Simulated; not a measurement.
## NMR crystallography of Na2S with Sr replacing Na: given against relaxed positions

Start: a supercell of Na2S (space group Pnma) built from a Materials Project structure (computed, not necessarily an observed phase), with all atoms left at the host's positions.

Space group Cm (No. 8); a = 14.1279, b = 8.5854, c = 10.9075 Å, β = 130.36°.

```csv
site,Wyckoff,site symmetry,x,y,z
Na1,4b,1,0.5160,0.2500,0.9271
Sr,2a,m,0.3015,0.5000,0.8320
Na4,2a,m,0.3015,0.0000,0.8320
Na5,2a,m,0.9695,0.0000,0.6680
Na6,2a,m,0.9695,0.5000,0.6680
Na7,2a,m,0.6610,0.0000,0.4271
Na8,2a,m,0.1610,0.0000,0.4271
Na9,4b,1,0.4485,0.2500,0.1680
Na11,2a,m,0.7340,0.0000,0.0729
Na12,2a,m,0.2340,0.0000,0.0729
Na13,4b,1,0.5890,0.2500,0.5729
Na15,4b,1,0.7805,0.7500,0.3320
S17,4b,1,0.1923,0.7500,0.8877
S19,4b,1,0.3046,0.2500,0.6123
S21,2a,m,0.9454,0.0000,0.3877
S22,2a,m,0.4454,0.0000,0.3877
S23,2a,m,0.5577,0.0000,0.1123
S24,2a,m,0.5577,0.5000,0.1123
```

One atom of each set is listed; the run and its k-mesh use a cell of 24 atoms with edges of 9.35, 10.91, 8.27 Å.

Computed with an electronic-structure code: DFT, PBE, plane waves and PAW, scalar-relativistic, 420 eV cutoff, Γ-centred 3×3×3 k-points, Fermi–Dirac smearing 0.01 eV, cell charge +1.

The largest force at the start is 0.52 eV/Å. Relaxing the ions at fixed cell moves them by 0.145 Å at most (atom 3, Sr) and 0.068 Å rms.

```csv
site,moved (Å),first shell before,first shell after,V_zz before (10²¹ V/m²),η before
Na1,0.105,4 S at 2.72–2.79 Å,4 S at 2.69–2.76 Å; also 1 Na at 3.09 Å,-0.72,0.71
Sr,0.145,5 S at 2.85–3.24 Å,5 S at 2.91–3.07 Å,3.69,0.16
Na4,0.034,5 S at 2.85–3.24 Å; also 8 Na at 3.26–3.53 Å,5 S at 2.82–3.20 Å; also 8 Na at 3.29–3.56 Å,0.33,0.19
Na7,0.063,4 S at 2.72–2.79 Å,4 S at 2.65–2.80 Å,-0.55,0.31
Na9,0.070,5 S at 2.85–3.24 Å; also 7 Na at 3.26–3.53 Å,5 S at 2.87–3.20 Å; also 7 Na at 3.18–3.56 Å,0.43,0.53
Na11,0.044,4 S at 2.72–2.79 Å,4 S at 2.66–2.77 Å; also 2 Na at 3.09 Å,-0.61,0.36
Na13,0.118,4 S at 2.72–2.79 Å,4 S at 2.65–2.83 Å; also 2 Na at 3.17–3.18 Å,-0.57,0.33
S17,0.034,"8 Na at 2.72–3.24 Å, 1 Sr at 2.93 Å","8 Na at 2.75–3.26 Å, 1 Sr at 2.95 Å",-0.84,0.88
S19,0.070,"8 Na at 2.72–3.24 Å, 1 Sr at 3.24 Å","8 Na at 2.76–3.20 Å, 1 Sr at 3.07 Å",1.14,0.32
S21,0.045,9 Na at 2.72–3.24 Å,9 Na at 2.65–3.19 Å,1.07,0.28
S22,0.052,9 Na at 2.72–3.24 Å,9 Na at 2.72–3.20 Å,1.80,0.20
S23,0.016,9 Na at 2.72–3.24 Å,9 Na at 2.65–3.23 Å,-0.70,0.15
S24,0.028,"8 Na at 2.72–3.24 Å, 1 Sr at 2.85 Å","8 Na at 2.75–3.26 Å, 1 Sr at 2.91 Å",-0.59,0.35
```

(1) How do the gradients change?

Results:

(1) 

```
site  V_zz after  η after  change of V_zz
 Na1       -0.66     0.38           +0.06
  Sr        5.00     0.17           +1.31
 Na4        0.34     0.21           +0.01
 Na7       -0.77     0.08           -0.22
 Na9        0.38     0.86           -0.05
Na11       -0.70     0.30           -0.09
Na13        0.72     0.71               –
 S17       -1.18     0.82           -0.34
 S19       -0.49     0.94               –
 S21        0.70     0.38           -0.37
 S22        1.15     0.25           -0.65
 S23       -0.35     0.95           +0.35
 S24       -0.50     0.44           +0.09
```

The largest change of V_zz along a kept axis is on Sr, from 3.69 to 5.00. In per cent, |V_zz| changes by -9 to +40 on Na, +36 on Sr, -51 to +41 on S (all sites that start above 0.5, bar those whose gradient vanishes or changes sign or whose main axis turns by over 40°). Where |V_zz| stays above 0.1 and the axes keep their order, η moves most on S23, from 0.15 to 0.95. On Na11, Na4 V_xx and V_yy change places (or their axes turn by over 50°), so the two values of η hide a larger change. On S19, Na13 the largest principal value lies along another axis in the second run, so the two V_zz can't be compared directly. The table leaves out 5 of the 18 sites, with |V_zz| up to 0.64; their tensors move by 0.16 at most along any direction. The statements above cover all sites. The host's own positions weren't relaxed first, so part of the change far from the defect can be the host's relaxation.

The defect repeats with the cell of 24 atoms, so it feels its images: sites between two images don't show the values beside a lone defect, and zeros or small values of η there can come from the images' arrangement. Na and S carry a gradient in the pure host already, so the values there aren't the defect's effect alone. A uniform background compensates the cell's charge. Without spin–orbit coupling (the program notes it for Sr) the gradients can shift by some per cent, and by up to a factor of two, as the program warns.
Before: The neighbours have not yet relaxed around the defect (largest force 0.52 eV/Å), so a real crystal will differ.
After: The relaxation keeps the site symmetry m of the start, so the impurity can move only within its mirror plane; a start off the site could end lower.

Of two timed runs behind this (inputs of 24 atoms), the shorter needed 94 s of wall time and the longer 3.4 min, on one thread of Arm Neoverse V2. Launch command: `dft run input.yaml --threads 1 --pin off --max-ram 3072MiB --backend cpu --events-out ev --progress --plain --runs-dir out`. The machines were shared with other jobs. The program was a development build.
